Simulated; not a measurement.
## LiNbO3 (R-3), an elastic constant from a strain scan

Method: DFT r2SCAN, scalar-relativistic, plane waves, PAW. The runs took a 500 eV cutoff, a Γ-centred 6×6×6 mesh and Gaussian smearing (0.05 eV). No spin polarisation. Energies are free energies at this smearing, counted from the undisturbed cell; pressure is positive in compression.

The starting cell (relaxed at this level; this form isn't the usual structure):

```
Li Nb O
1.0
     2.60451    1.50371    4.73865
    -2.60451    1.50371    4.73865
     0.00000   -3.00742    4.73865
Li Nb O
2 2 6
Direct
  0.35668 0.35668 0.35668
  0.64332 0.64332 0.64332
  0.14378 0.14378 0.14378
  0.85622 0.85622 0.85622
  0.56169 0.95604 0.21559
  0.21559 0.56169 0.95604
  0.95604 0.21559 0.56169
  0.43831 0.04396 0.78441
  0.78441 0.43831 0.04396
  0.04396 0.78441 0.43831
```

The cell is strained by ε times the Voigt pattern (0, 0, 0, 0, 1, 0) (xx, yy, zz, yz, xz, xy; engineering shear) with fractional coordinates fixed. The cell holds 10 atoms in V0 = 111.35 Å³. The stress column is τ = (1/V0) dE/dε, got from the stress tensor σ (compression positive) at each point as −det(1 + εP) σ : P(1 + εP)⁻¹, with P the pattern as a tensor.

```csv
ε,ΔE (meV/atom),τ (GPa)
-0.0400,5.663,-4.116
-0.0200,1.404,-2.026
0.0000,0.000,0.000
0.0100,0.347,0.993
0.0300,3.088,2.944
0.0400,?,?
```

Question: Which combination of elastic constants does this scan measure, and how large is it?

Answer: For small ε, τ = τ0 + Kε with K = pᵀCp, which for this pattern is C55 in the Cartesian frame shown. The parabola through τ at ε = -0.0200, 0 and 0.0100 has slope K = 100 GPa at zero. The energies per cell, E = NΔE, of the same two points give K = 2[E(ε₊)/ε₊ − E(ε₋)/ε₋]/[(ε₊ − ε₋)V0] = 101 GPa, in agreement. These are clamped-ion values.

Question: Predict the withheld row at ε = 0.0400 from the harmonic law, and compare.

Answer: ΔE = V0(τ0 ε + Kε²/2)/N = 5.558 meV/atom and τ = 4.00 GPa. The calculation gives 5.468 meV/atom and 3.90 GPa, a miss of 1.6 % of the harmonic energy, so the harmonic law still holds here.

Forces appear on the atoms along this scan, and letting them relax would lower the energy and soften the response.

Cost: 6 runs of about 4.6 core-minutes in all, on AMD EPYC 7R43 (Zen 3) (shared hosts).